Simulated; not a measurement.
# HfS3 under changes of volume

One of the cells (20.993 Å³/atom); the others are scaled copies at fixed shape and fractional positions:

```
Hf S
1.0
     5.13401    0.00000    0.00000
     0.00000    3.59888    0.00000
    -1.20588    0.00000    9.08945
Hf S
2 6
Direct
  0.71442 0.25000 0.34864
  0.28558 0.75000 0.65136
  0.47284 0.75000 0.17805
  0.52716 0.25000 0.82195
  0.76230 0.75000 0.55190
  0.23770 0.25000 0.44810
  0.12427 0.25000 0.82182
  0.87573 0.75000 0.17818
```

The cell is a database's computed one.

- Program: an electronic-structure code
- Functional: PBEsol
- Potentials or basis: all-electron LAPW, scalar-relativistic
- Cutoff: 284 eV (chosen from the basis error)
- Basis error allowed: 0.001 eV/atom
- k mesh: 5 × 7 × 3
- Occupations: fermi-dirac, width 0.05 eV
- Spin: no spin polarisation

```tsv
volume (Å³/atom)	energy over the lowest point (meV/atom)	pressure (GPa)	gap on the mesh (eV)	largest force (eV/Å)
19.733	14.41	5.2	0.87	1.286
20.153	4.15	2.7	0.92	0.929
20.573	0.00	0.5	0.96	0.607
20.993	1.36	-1.5	1.00	0.339
21.413	?	?	?	?
21.833	18.49	-4.9	1.07	0.406
22.252	33.32	-6.4	1.10	0.632
```

What does the run at 21.413 Å³/atom give?

Energy over the lowest point 7.69 meV/atom; pressure -3.3 GPa; gap on the mesh 1.04 eV; largest force 0.245 eV/Å.

Worked out: A Birch-Murnaghan fit of order 3 (a polynomial in V^(-2/3)) to the other rows has its minimum at 20.67 Å³/atom with B0 = V·E''(V) = 101 GPa and B' = 4.1 at fixed shape and positions, which overstates the stiffness. It gives 7.68 meV/atom at 21.413 Å³/atom, against the run's 7.69, and -dE/dV = -3.3 GPa, against -3.3. A straight line through the other rows of the gap, of slope 1.9 eV per unit of ln V, gives 1.03 eV, against the run's 1.04.

Energies are extrapolated to zero smearing.

Caveats: spin-orbit coupling is left out, which moves the levels of the heavy elements; an odd mesh through Γ misses points on the zone boundary, where band edges often lie; this functional lacks dispersion, which binds the layers, so the pressure and a relaxed spacing across them are unreliable; forces of over 1 eV/Å show positions far from the minimum, so gaps and moduli don't describe the material at rest (some runs).

Run times: 7 timed runs behind this (PBEsol single point; inputs of 8 atoms) took 20 to 22 s of wall time each (median 21 s), on 4 threads of Intel Xeon 6975P-C (Granite Rapids). Launch command: `dft run input.yaml --threads 4 --pin off --max-ram 12288MiB --backend cpu --events-out ev --progress --plain --runs-dir out`. The hosts were shared, and the program was a development build.
